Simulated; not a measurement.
**AlGaN2 on a mismatched substrate**

These are results of DFT PBEsol, scalar-relativistic, plane waves, PAW, not measurements. (420 eV cutoff, 12×12×6 k-mesh, Gaussian smearing of 0.02 eV, no spin polarisation)

Starting point, cell and atoms relaxed:

```xyz
4
Lattice="3.1467 0.0000 0.0000 -1.5733 2.7251 0.0000 0.0000 0.0000 5.0964" Properties=species:S:1:pos:R:3 pbc="T T T"
Al    0.0000    0.0000    5.0940
Ga    1.5733    0.9084    2.5339
N     1.5733    0.9084    0.5737
N     0.0000    0.0000    3.1960
```

The a-b plane is strained alike in both directions, as on a substrate, while c and the atoms relax within the symmetry that the strain leaves. Stress is positive in compression; energies are free energies at the smearing used, per atom.

```tsv
strain (%)	c (Å)	σ in plane (GPa)	ΔE (meV/atom)
-6.0	5.2508	32.87	123.12
-4.0	5.1999	20.48	52.63
-2.0	5.1486	9.55	12.62
+0.0	5.0964	0.00	0.00
+2.0	5.0430	-8.20	11.54
+4.0	4.9867	-15.09	44.03
+6.0	4.9255	-20.74	94.24
```

Problem. Get the biaxial modulus twice, from the stresses and from the energies of the innermost pair.

Solution. From stress: M = −Δσ/Δε = (9.55 − (-8.20)) / 0.040 = 444 GPa. Two in-plane directions each store σε/2, so the energy density is Mε²: M = (mean ΔE)/(V ε²) = 12.08 meV / (10.925 Å³ × 0.020²) × 0.16022 GPa Å³/meV = 443 GPa. The two agree.

Problem. How well does Mε², with M from the stresses, predict the outermost points?

Solution. 108.9 meV predicted against 123.1 computed at -6.0 %; 108.9 meV predicted against 94.2 computed at +6.0 %. Compression costs more than stretching, the usual sign of bonds that stiffen as they shorten.

Problem. How does c respond, and up to what thickness can a film with 1 % or 2 % misfit stay coherent on a thick substrate?

Solution. c answers with ε_c = −0.52 ε. In an isotropic solid that ratio is 2ν/(1 − ν), so ν = r/(2 + r) = 0.21. A film of thickness h stores Mε²h per area, 44.4 mJ/m² per nm at 1 %. The Matthews–Blakeslee balance for pure edge misfit dislocations, h = b/(8πf(1 + ν)) × (ln(h/b) + 1), with b taken as the in-plane vector a = 3.15 Å, solved by iteration, gives 3.6 nm at f = 1 % and 1.2 nm at 2 %. This is an isotropic estimate in which the moduli cancel; the real Burgers vector, glide system, anisotropy and slow kinetics can shift it by a factor of a few, mostly upward.

The film stiffens steadily under compression and softens under tension: the in-plane stress changes less with each step from -6.0 to +6.0 %, and c shrinks faster on the tensile side than it grows on the compressive one. This follows from the anharmonicity of the polar-covalent metal–nitrogen bonds, whose short-range repulsion rises steeply on shortening while their restoring force weakens on stretching. The c response falls far short of conserving volume, because the tetrahedral network resists bond bending as well as stretching. Biaxial strain is therefore shared between bond lengths and angles, and tension probably flattens the cation–nitrogen bilayers, a step towards the planar layered arrangement known for strongly stretched wurtzite crystals. In a hexagonal crystal the c response fixes the ratio of two elastic constants, C13 and C33, so the derived ν is an effective out-of-plane value and not the in-plane Poisson ratio. The smooth energy curve supports an elastic description of this ordered cell, but doesn't show whether a tensile film would crack before dislocations relieve its misfit.

Run times: 14 of the runs behind this (inputs of 4 atoms) took 6.4 to 68 s of wall time each (median 11 s), on one thread of Arm Neoverse V2 or Intel Xeon Platinum 8488C (Sapphire Rapids). Among them: PBEsol single point, 6.4 s; PBEsol cell relaxation (6 runs), 54 to 68 s each. Launch command: `dft run input.yaml --threads 1 --pin off --max-ram 2560MiB --backend cpu --events-out ev --progress --plain --runs-dir out`. The times give a sense of scale, and aren't a controlled comparison. The hosts were shared with other jobs. The program was a development build.
